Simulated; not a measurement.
**ZrGeS: do energies and stresses tell the same story?**

The calculation used DFT PBE, scalar-relativistic, plane waves, PAW.

Settings: cutoff 420 eV, Γ-centred mesh 10×10×6 on the computed 6-atom cell, Gaussian smearing of 0.10 eV; no spin polarisation.

Relaxed cell: P4/nmm, a = 3.648 Å, b = 3.648 Å, c = 8.094 Å, α = 90.00°, β = 90.00°, γ = 90.00°, 6 atoms in the primitive cell. Whether it is the stable form of this composition wasn't checked.

Energies at zero smearing and pressures from the stress tensor, at volumes with shape and atoms relaxed:
| V (Å³/atom) | E − E(first) (meV/atom) | P (GPa) |
| --- | --- | --- |
| 15.800 | 0.00 | 20.09 |
| 16.339 | -56.53 | 13.75 |
| 16.878 | -93.45 | 8.38 |
| 17.416 | -113.76 | 3.84 |
| 17.955 | -119.99 | -0.02 |
| 18.494 | -114.27 | -3.30 |
| 19.032 | -98.41 | -6.08 |
| 19.750 | -64.15 | -9.10 |

**Question.** Check P = −dE/dV between neighbouring volumes, and get the bulk modulus from the pressures alone.

**Answer.** With 1 eV/Å³ = 160.2 GPa:
| middle V (Å³/atom) | −ΔE/ΔV (GPa) | mean P (GPa) |
| --- | --- | --- |
| 16.070 | 16.815 | 16.917 |
| 16.608 | 10.981 | 11.066 |
| 17.147 | 6.042 | 6.111 |
| 17.686 | 1.852 | 1.909 |
| 18.224 | -1.701 | -1.659 |
| 18.763 | -4.717 | -4.687 |
| 19.391 | -7.644 | -7.590 |

The two differ by 0.10 GPa at most. The mean of two end pressures misses the average over a step by about ΔV² P″/12, up to 0.09 GPa here; with that taken off 0.01 GPa remains. Around V = 17.955 Å³/atom, the two neighbours give B = −V ΔP/ΔV = 17.955 × 7.14 / 1.077 = 118.9 GPa, against B0 = 118.2 GPa from the Birch–Murnaghan fit of the energies.

Wall times with 6 atoms in the input, where recorded: PBE fixed-volume relaxation (7 runs), 30 to 50 s each on 2 threads of Arm Neoverse V2; PBE cell relaxation, 40 s on 4 threads of Intel Xeon Platinum 8259CL (Skylake/Cascade Lake); PBE single point, 89 s on one thread of Intel Xeon Platinum 8559C (Emerald Rapids). This isn't a like-for-like benchmark. The hosts were shared, and the program was a development build.
